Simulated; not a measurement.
## Nb2WSe6: tuning algorithm

Nb2WSe6, a slab with vacuum:

```
CELL_PARAMETERS angstrom
3.39637 0.00000 0.00000
-1.69819 2.94135 0.00000
0.00000 0.00000 31.89674
ATOMIC_POSITIONS crystal
Se 0.66667 0.33333 0.23513
Nb 0.00000 0.00000 0.28900
Se 0.66667 0.33333 0.34286
Se 0.00000 0.00000 0.44816
W 0.66667 0.33333 0.50000
Se 0.00000 0.00000 0.55184
Se 0.66667 0.33333 0.65714
Nb 0.00000 0.00000 0.71100
Se 0.66667 0.33333 0.76487
```

| Quantity | Value |
| --- | --- |
| Program | unnamed code |
| Task | tuning run |
| Functional | PBEsol |
| Potentials or basis | built-in PAW |
| Cutoff | 420 eV (not typed: the program's choice for these potentials) |
| k mesh | 7 × 7 × 1 |
| Occupations | fermi-dirac, width 0.1 eV |
| Spin | no spin polarisation |

These are the settings of the first run; the series varies algorithm, with any setting tied to it.

Hardware: 16 threads of Arm Neoverse N1.

| algorithm | energy less the last converged row (meV/atom) | SCF cycles | wall time (s) | peak memory (GiB) |
| --- | --- | --- | --- | --- |
| auto | 0.00 | 10 | 3 | 1.3 |
| density_mixing | 0.00 | 10 | 3 | 1.3 |
| direct_min | 0.00 | 8 | 14 | 1.6 |

Fastest here: auto (3 s), level within noise with density_mixing; slowest of those that converged: direct_min (14 s). These are single runs, one after another on one machine, so differences under about a fifth mean little.

 Spin-orbit coupling is left out, which matters for the levels of W.
